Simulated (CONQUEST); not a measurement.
# YN (Fm-3m) in CONQUEST: notebook, part 2 of 2

CONQUEST 1.3.

## Step 3: Single point, PBEsol, collinear spin, antiferromagnetic start (atoms moved at random, drawn with an rms of 0.1 Å)

The input, Conquest_input:

```
IO.Title YN
IO.Coordinates coords.dat
IO.FractionalAtomicCoords T
IO.Iprint 2
IO.Iprint_init 1
General.NumberOfSpecies 3
General.PseudopotentialType hamann
AtomMove.TypeOfRun static
AtomMove.FullStress T
Grid.GridCutoff 120
DM.SolutionMethod diagon
Diag.MPMesh T
Diag.GammaCentred T
Diag.MPMeshX 8
Diag.MPMeshY 8
Diag.MPMeshZ 6
Diag.kT 0.00367493
minE.SCTolerance 1e-6
SC.MaxIters 100
IO.AtomChargeOutput T
Spin.SpinPolarised T
Spin.FixSpin F
SC.LinearMixingFactor 0.3
SC.MaxPulay 8
SC.AbsResidual T
General.PartitionMethod Hilbert
%block ChemicalSpeciesLabel
1 88.910 Y_1
2 88.910 Y_2
3 14.010 N
%endblock
%block Y_1
Atom.SpinNeUp 5.7500
Atom.SpinNeDn 5.2500
%endblock
%block Y_2
Atom.SpinNeUp 5.2500
Atom.SpinNeDn 5.7500
%endblock
%block N
Atom.SpinNeUp 2.5000
Atom.SpinNeDn 2.5000
%endblock
```

The input, coords.dat:

```
    6.5168334935     0.0000000000     0.0000000000
    0.0000000000     6.5168334935     0.0000000000
    0.0000000000     0.0000000000     9.2161943098
4
  0.0317625000   0.9907685000   0.9964435000 1 T T T
  0.5317625000   0.4907685000   0.4964435000 2 T T T
  0.0169610000   0.0400260000   0.4901210000 3 T T T
  0.5169610000   0.5400260000   0.9901210000 3 T T T
```

Potentials or basis: PseudoDojo NC PBEsol, SZ, grid cutoff 120 Ha.

Started as:

```console
$ Conquest
```

Log:

```text
Simulation cell dimensions:     6.5168 a0 x     6.5168 a0 x     9.2162 a0

      Atomic coordinates (a0)
         Atom         X         Y         Z  Species
            1    0.2070    6.4567    9.1834        1
            2    3.4654    3.1983    4.5753        2
            3    0.1105    0.2608    4.5171        3
            4    3.3689    3.5193    9.1251        3

         Monkhorst-Pack mesh:   8 x   8 x   6 gamma-centred
        This calculation includes non-local pseudopotentials,
         with a maximum core radius of      8.94382930

    Job title: YN
    Job to be run: static calculation

    Ground state search:
      Support functions represented with PAO basis
      1:1 PAO to SF mapping
      Spin-polarised electrons; population difference free
      Solving for the K matrix using diagonalisation
      Using Fermi-Dirac smearing

    Integration grid size:     36 x   36 x   48

    Integration grid spacing:  0.181 a0 x 0.181 a0 x 0.192 a0

    Number of species:  3
    --------------------------------------------------------
    |   #  mass (au)  Charge (e)  SF Rad (a0)  NSF  Label  |
    --------------------------------------------------------
    |   1     88.910      11.000        9.216   10  Y_1    |
    |   2     88.910      11.000        9.216   10  Y_2    |
    |   3     14.010       5.000        5.760    4  N      |
    --------------------------------------------------------
          SCF tolerance:                 0.00000100
          SCF iterations:               100

    LibXC version:  6. 2. 2
    Using the GGA functional Perdew, Burke & Ernzerhof SOL
    Using the GGA functional Perdew, Burke & Ernzerhof SOL

           radial cut-off to be used is taken to be max PAO cut-off radius for this species:    8.943829

           greatest ang. mom. for making density from PAOs:  2

           radial cut-off to be used is taken to be max PAO cut-off radius for this species:    8.943829

           greatest ang. mom. for making density from PAOs:  2

           radial cut-off to be used is taken to be max PAO cut-off radius for this species:    5.483972

           greatest ang. mom. for making density from PAOs:  1
    Minimum blocs/proc is      972. Maximum blocs/proc is      972
    set_atom_dens: In set_atomic_density, electrons (spin=1):      16.000000000000
    set_atom_dens: In set_atomic_density, electrons (spin=2):      16.000000000000
 matrix_size & matrix_size_padH =           28          28

    Screened ion int: energy:     -73.352851370250 Ha

    new_SC_potl: Starting.  Tolerance:  0.10000E-05

    PulayMixSC: Starting Pulay mixing, A_up =  0.300 A_dn =  0.300
    PulayMixSC: Spin populations are to be relaxed.
          Harris-Foulkes Energy            :      -102.586126093358956 Ha
          (TS=0 as O(N) or entropic contribution is negligible)
          DFT Total Energy                 :      -101.989253650894327 Ha
          Total number of electrons        :        32.000000000000348
          Number of electrons spin up      :        16.000000000000188
          Number of electrons spin down    :        16.000000000000160
          Spin polarisation (NeUP - NeDN)  :         0.000000000000028
    PulayMixSC: Pulay iteration     1 residual:              0.51723E+01
          Harris-Foulkes Energy            :      -102.408356144863646 Ha
          GroundState Energy (E-(1/2)TS)   :      -102.408403525987723 Ha
          Free Energy (E-TS)               :      -102.408450907111799 Ha
          DFT Total Energy                 :      -102.405029350155161 Ha
          Total number of electrons        :        32.000003823796007
          Number of electrons spin up      :        16.000001911898046
          Number of electrons spin down    :        16.000001911897957
          Spin polarisation (NeUP - NeDN)  :         0.000000000000089
    PulayMixSC: Pulay iteration     2 residual:              0.37461E-01
          Harris-Foulkes Energy            :      -102.407694845104430 Ha
          GroundState Energy (E-(1/2)TS)   :      -102.407729418511749 Ha
          Free Energy (E-TS)               :      -102.407763991919083 Ha
          DFT Total Energy                 :      -102.407891768686369 Ha
          Total number of electrons        :        32.000007387698084
          Number of electrons spin up      :        16.000003693849006
          Number of electrons spin down    :        16.000003693849077
          Spin polarisation (NeUP - NeDN)  :        -0.000000000000071
    PulayMixSC: Pulay iteration     3 residual:              0.27701E-01
          Harris-Foulkes Energy            :      -102.408206433524228 Ha
          GroundState Energy (E-(1/2)TS)   :      -102.408251668995689 Ha
          Free Energy (E-TS)               :      -102.408296904467164 Ha
          DFT Total Energy                 :      -102.407300936808468 Ha
          Total number of electrons        :        32.000015940620841
          Number of electrons spin up      :        16.000007970310527
          Number of electrons spin down    :        16.000007970310318
          Spin polarisation (NeUP - NeDN)  :         0.000000000000210
    PulayMixSC: Pulay iteration     4 residual:              0.58317E-02
          Harris-Foulkes Energy            :      -102.408008518018974 Ha
          GroundState Energy (E-(1/2)TS)   :      -102.408046475148410 Ha
          Free Energy (E-TS)               :      -102.408084432277860 Ha
          DFT Total Energy                 :      -102.407987533282537 Ha
          Total number of electrons        :        32.000016093745181
          Number of electrons spin up      :        16.000008046872637
          Number of electrons spin down    :        16.000008046872544
          Spin polarisation (NeUP - NeDN)  :         0.000000000000092
    PulayMixSC: Pulay iteration     5 residual:              0.10472E-02
[... 22 lines left out ...]
          Total number of electrons        :        32.000015923300708
          Number of electrons spin up      :        16.000007961650372
          Number of electrons spin down    :        16.000007961650333
          Spin polarisation (NeUP - NeDN)  :         0.000000000000039
    PulayMixSC: Pulay iteration     8 residual:              0.77944E-04
          Harris-Foulkes Energy            :      -102.408002713932277 Ha
          GroundState Energy (E-(1/2)TS)   :      -102.408041421976321 Ha
          Free Energy (E-TS)               :      -102.408080130020366 Ha
          DFT Total Energy                 :      -102.408002712495517 Ha
          Total number of electrons        :        32.000016523639957
          Number of electrons spin up      :        16.000008261820174
          Number of electrons spin down    :        16.000008261819779
          Spin polarisation (NeUP - NeDN)  :         0.000000000000394
    PulayMixSC: Pulay iteration     9 residual:              0.11843E-04
          Harris-Foulkes Energy            :      -102.408002577778433 Ha
          GroundState Energy (E-(1/2)TS)   :      -102.408041295512575 Ha
          Free Energy (E-TS)               :      -102.408080013246703 Ha
          DFT Total Energy                 :      -102.408002577780735 Ha
          Total number of electrons        :        32.000016493640786
          Number of electrons spin up      :        16.000008246820336
          Number of electrons spin down    :        16.000008246820453
          Spin polarisation (NeUP - NeDN)  :        -0.000000000000117
    PulayMixSC: Pulay iteration    10 residual:              0.15314E-05
          Harris-Foulkes Energy            :      -102.408002562323247 Ha
          GroundState Energy (E-(1/2)TS)   :      -102.408041280624658 Ha
          Free Energy (E-TS)               :      -102.408079998926070 Ha
          DFT Total Energy                 :      -102.408002562321371 Ha
          Total number of electrons        :        32.000016318060489
          Number of electrons spin up      :        16.000008159030148
          Number of electrons spin down    :        16.000008159030344
          Spin polarisation (NeUP - NeDN)  :        -0.000000000000195
    PulayMixSC: Pulay iteration    11 residual:              0.50667E-06
    PulayMixSC: Reached SCF tolerance of  0.50667E-06 after     11 iterations
      | Number of electrons (u/d)=        16.000008       16.000008
      |* band energy as 2Tr[K.H] =       -27.352776745903512 Ha
      |  screened ion-ion energy =       -73.352851370250448 Ha
      |  Ha correction           =        -0.709297051144541 Ha
      |  XC correction           =        -0.993077013467392 Ha
      | GS Energy as E-(1/2)TS   =      -102.408041280624658 Ha
      | Free Energy as E-TS      =      -102.408079998926070 Ha
      |* Harris-Foulkes energy   =      -102.408002562323247 Ha
      |* DFT total energy        =      -102.408002562321371 Ha
      |  estimated accuracy      =        -0.000000000001876 Ha

    force: Forces on atoms (Ha/a0)
    force:  Atom   X              Y              Z
    force:     1  -0.0044371743   0.0086379286  -0.0009224304
    force:     2  -0.0044371743   0.0086379286  -0.0009224304
    force:     3   0.0041663768  -0.0088100251   0.0010899290
    force:     4   0.0041663768  -0.0088100251   0.0010899290

    force: Maximum force :        0.00881003(Ha/a0) on atom         3 in y direction
    force: Force Residual:        0.00978050 Ha/a0
    force: Total stress:          1.75645312     1.90449630     0.01969574 GPa
                             1.90449630     2.50306937    -0.13873065
                             0.01969574    -0.13873065     5.14329172
    force: Average pressure:     -3.13427140 GPa

    force: Finished force
    get_E_and_F: Change in energy during last step of electronic optimisation:  0.15455E-07

    BIBLIOGRAPHY: Please consider citing the following references in the conquest.bib file

    CONQUEST:         Bowler2002pt, Miyazaki2004, Nakata2020
    Basis:            Bowler2019
    DM:               Bowler:2006xr
    Pseudopotentials: Hamann2013, Bowler2019
    XC references from LibXC:
```

What came out:

* Free energy: -2786.6658 eV
* Pressure: -3.1 GPa
* Largest force: 0.504 eV/Å
* Band gap on the k mesh: 0.38 eV
* Net moment: 0.00 μB per cell
* Mulliken charges: Y +0.79; N -0.79 e

Forces in eV/Å, atoms in the order of the input:
```
Y   -0.228  0.444 -0.047
Y   -0.228  0.444 -0.047
N    0.214 -0.453  0.056
N    0.214 -0.453  0.056
```

Caveat: the atomic basis is small; Mulliken charges move with the basis; the basis of atomic orbitals isn't converged, which shifts pressures, moduli and gaps.

## Step 4: Single point, LDA, collinear spin, antiferromagnetic start (atoms moved at random, drawn with an rms of 0.1 Å)

Conquest_input: that of step 3 with these lines changed.

```diff
@@ -2,3 +2,3 @@
 IO.Coordinates coords.dat
-IO.FractionalAtomicCoords T
+IO.FractionalAtomicCoords F
 IO.Iprint 2
@@ -7,2 +7,3 @@
 General.PseudopotentialType hamann
+General.DistanceUnits A
 AtomMove.TypeOfRun static
@@ -23,5 +24,6 @@
 SC.LinearMixingFactor 0.3
-SC.MaxPulay 8
-SC.AbsResidual T
-General.PartitionMethod Hilbert
+SC.MaxPulay 3
+SC.LateStageReset 2
+IO.DumpChargeDensity T
+IO.DumpTotPot T
 %block ChemicalSpeciesLabel
```

The input, coords.dat:

```
    3.4485597720     0.0000000000     0.0000000000
    0.0000000000     3.4485597720     0.0000000000
    0.0000000000     0.0000000000     4.8770000000
4
  1.6364674842   1.7710026981   2.4305968215 1 T T T
  3.3607473702   0.0467228121   4.8690968215 2 T T T
  1.6389107888   1.6427938671   4.8324778670 3 T T T
  3.3631906748   3.3670737531   2.3939778670 3 T T T
```

Potentials or basis: PseudoDojo NC LDA, SZP, grid cutoff 120 Ha.

Started as:

```console
$ Conquest
```

Results (log left out):

| Property | Result |
| --- | --- |
| Free energy | -2793.8566 eV |
| Pressure | -1.9 GPa |
| Largest force | 0.304 eV/Å |
| Band gap on the k mesh | 0.24 eV |
| Net moment | 0.00 μB per cell |
| Mulliken charges | Y +0.74; N -0.74 e |

Forces in eV/Å, atoms in the order of the input:
```
Y   -0.002 -0.294 -0.081
Y   -0.002 -0.294 -0.081
N   -0.011  0.282  0.101
N   -0.011  0.282  0.101
```

Levels at points of the mesh, in eV from the valence-band top:
Spin up:
```
           k point  band 12  band 13  band 14  band 15  band 16  band 17  band 18  band 19  band 20  band 21
(0.00, 0.00, 0.00)    -1.09    -0.51    -0.08    -0.03     0.00     0.45     2.83     2.97     3.10     4.63
(0.00, 0.00, 0.50)    -2.88    -0.78    -0.78    -0.63    -0.63     1.27     1.27     5.32     5.32     5.52
(0.00, 0.50, 0.00)    -3.57    -2.33    -2.33    -1.75    -1.75     4.56     4.56     5.06     5.06     5.79
(0.00, 0.50, 0.50)    -4.35    -2.59    -2.58    -2.56    -2.53     5.66     5.71     6.10     6.14     6.16
(0.50, 0.00, 0.00)    -3.51    -2.28    -2.28    -1.75    -1.75     4.38     4.38     5.27     5.27     5.61
(0.50, 0.00, 0.50)    -4.35    -2.55    -2.55    -2.50    -2.50     5.65     5.65     6.06     6.06     6.12
(0.50, 0.50, 0.00)    -1.74    -0.94    -0.93    -0.49    -0.49     0.24     0.26     6.67     6.67     7.68
(0.50, 0.50, 0.50)    -2.47    -1.80    -1.80    -1.74    -1.74     3.93     3.93     3.95     3.95     7.59
```
Spin down:
```
           k point  band 12  band 13  band 14  band 15  band 16  band 17  band 18  band 19  band 20  band 21
(0.00, 0.00, 0.00)    -1.09    -0.51    -0.08    -0.03     0.00     0.45     2.83     2.97     3.10     4.63
(0.00, 0.00, 0.50)    -2.88    -0.78    -0.78    -0.63    -0.63     1.27     1.27     5.32     5.32     5.52
(0.00, 0.50, 0.00)    -3.57    -2.33    -2.33    -1.75    -1.75     4.56     4.56     5.06     5.06     5.79
(0.00, 0.50, 0.50)    -4.35    -2.59    -2.58    -2.56    -2.53     5.66     5.71     6.10     6.14     6.16
(0.50, 0.00, 0.00)    -3.51    -2.28    -2.28    -1.75    -1.75     4.38     4.38     5.27     5.27     5.61
(0.50, 0.00, 0.50)    -4.35    -2.55    -2.55    -2.50    -2.50     5.65     5.65     6.06     6.06     6.12
(0.50, 0.50, 0.00)    -1.74    -0.94    -0.93    -0.49    -0.49     0.24     0.26     6.67     6.67     7.68
(0.50, 0.50, 0.50)    -2.47    -1.80    -1.80    -1.74    -1.74     3.93     3.93     3.95     3.95     7.59
```

Caveat: the log labels positions in bohr as Å; the atomic basis is small; Mulliken charges move with the basis; the box holds several primitive cells, so bands are folded and the points are those of the box's own zone; the basis of atomic orbitals isn't converged, which shifts pressures, moduli and gaps.

## Step 5: Summary

```csv
level,potentials or basis,spin,k mesh,smearing,other keys,gap on the mesh (eV),pressure (GPa),moment (μB),largest force (eV/Å)
LDA,"PseudoDojo NC LDA, SZ, grid cutoff 200 Ha",off,5 × 5 × 4,fermi-dirac 0.05 eV,SC.WaveDependentMetric = T; SC.MaxPulay = 2,0.38,-7.3,-,0.43
PBEsol,"PseudoDojo NC PBEsol, SZ, grid cutoff 120 Ha","collinear, antiferromagnetic start",8 × 8 × 6,fermi-dirac 0.1 eV,SC.AbsResidual = T; General.PartitionMethod = Hilbert,0.38,-3.1,0.00,0.50
LDA,"PseudoDojo NC LDA, SZP, grid cutoff 120 Ha","collinear, antiferromagnetic start",8 × 8 × 6,fermi-dirac 0.1 eV,SC.LateStageReset = 2; SC.MaxPulay = 3,0.24,-1.9,0.00,0.30
```

Alike in all rows: task single point; cell atoms moved at random, drawn with an rms of 0.1 Å.

Caveats: the atomic basis is small; the basis of atomic orbitals isn't converged, which shifts pressures, moduli and gaps; an odd mesh through Γ misses points on the zone boundary, where band edges often lie (some runs); the box holds several primitive cells, so bands are folded and the points are those of the box's own zone (some runs).

Absolute energies hang on the potentials; compare differences alone.
